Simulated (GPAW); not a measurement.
Here is a GPAW 26.7.0 calculation.

run.py

```python
from ase import Atoms
from ase.filters import FrechetCellFilter
from ase.io import write
from ase.optimize import BFGS
from ase.units import GPa
from gpaw import GPAW, PW, setup_paths

setup_paths.insert(0, '.')

atoms = Atoms(['In', 'P'],
              cell=[[0.0, 2.9305, 2.9305],
                    [2.9305, 0.0, 2.9305],
                    [2.9305, 2.9305, 0.0]],
              scaled_positions=[[0.0, 0.0, 0.0],
                                [0.75, 0.75, 0.75]],
              pbc=True)

calc = GPAW(mode=PW(600),
            xc='PBEsol',
            kpts={'size': (8, 8, 8), 'gamma': True},
            occupations={'name': 'fermi-dirac', 'width': 0.05},
            nbands=18,
            convergence={'density': 1e-05, 'forces': 0.0001},
            maxiter=150,
            txt='gpaw.txt')
atoms.calc = calc
opt = BFGS(FrechetCellFilter(atoms, scalar_pressure=2 * GPa), trajectory='relax.traj', logfile='-')
done = opt.run(fmax=0.02, steps=60)
calc.write('gs.gpw')
write('result.traj', atoms)
print('Converged:', done)
print('Cell:', atoms.cell.cellpar().round(4))
print('Volume:', round(atoms.get_volume(), 4))
print(atoms.get_scaled_positions().round(5))
```

Potentials or basis: PAW data sets generated in the run's folder for this functional, pw.

Command:

```bash
$ gpaw-setup -f PBEsol In P
$ OMP_NUM_THREADS=1 python run.py
```

**Question.** What does it give for the band gap on the k mesh?

**Answer.** 0.73 eV, direct.

**Question.** Estimate the relaxed cell.

**Answer.** a = 4.113 Å, b = 4.113 Å, c = 4.113 Å, α = 60.00°, β = 60.00°, γ = 60.00°.

**Question.** Predict the relaxed volume.

**Answer.** 24.60 Å³/atom.

**Question.** Estimate the space group after relaxing (to 0.05 Å).

**Answer.** F-43m (No. 216).

Final structure:
```
In P
1.0
     0.00000    2.90818    2.90818
     2.90818    0.00000    2.90818
     2.90818    2.90818    0.00000
In P
1 1
Cartesian
  0.0000 0.0000 0.0000
  4.3623 4.3623 4.3623
```

Caveat: the real-space grid changes only in steps as the cell moves; spin-orbit coupling is left out, which moves the levels of the heavy elements. Expect the measured gap to be larger: semilocal functionals such as PBEsol lack the derivative discontinuity.

Run time: the PBEsol cell relaxation behind this (2 atoms in its input) needed 24 s of wall time on one thread of Intel Xeon 6975P-C (Granite Rapids). The host was shared, so the time is rough.
